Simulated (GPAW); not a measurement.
## TiSe in GPAW: the effect of target pressure

Crystal: TiSe.

```
Se Ti
1.0
     3.55900    0.00000    0.00000
    -1.77950    3.08218    0.00000
     0.00000    0.00000    6.22000
Se Ti
2 2
Direct
  0.66667 0.33333 0.75000
  0.33333 0.66667 0.25000
  0.00000 0.00000 0.50000
  0.00000 0.00000 0.00000
```

Alike in all runs:

```yaml
Program: GPAW 26.7.0
Task: relaxation of cell and atoms
Functional: PBEsol
Potentials_or_basis: PAW data sets generated in the run's folder for this functional
Cutoff: 600 eV
Basis: pw
k_mesh: 6 × 6 × 3
Occupations: fermi-dirac, width 0.05 eV
Spin: no spin polarisation
```

Each run relaxes the cell or the atoms first.

| target pressure | target pressure | relaxed volume (Å³/atom) |
| --- | --- | --- |
| 0 GPa | - | 16.50 |
| 2 GPa | 2 GPa | 16.24 |
| 5 GPa | 5 GPa | 15.92 |
| 10 GPa | 10 GPa | 15.42 |
| 20 GPa | 20 GPa | 14.62 |
| 30 GPa | 30 GPa | ? |

What does the run with target pressure 30 GPa give?

Relaxed volume 13.97 Å³/atom.

Worked out: In Murnaghan's law V^(-B') rises as a straight line in P. The other rows fit best with B' = 3.7, V0 = 16.49 Å³/atom and B0 = 132 GPa, which gives 13.98 Å³/atom at 30 GPa, against the run's 13.97.

Caveats: the real-space grid changes only in steps as the cell moves; the volume moved by over 15 % at a fixed basis, so the end points are rough (some runs).

Run times: 6 timed runs behind this (PBEsol cell relaxation; inputs of 4 atoms) took 2.5 to 3.1 min of wall time each (median 2.8 min), on one thread of Arm Neoverse V2. The hosts were shared with other jobs, which can slow a run.
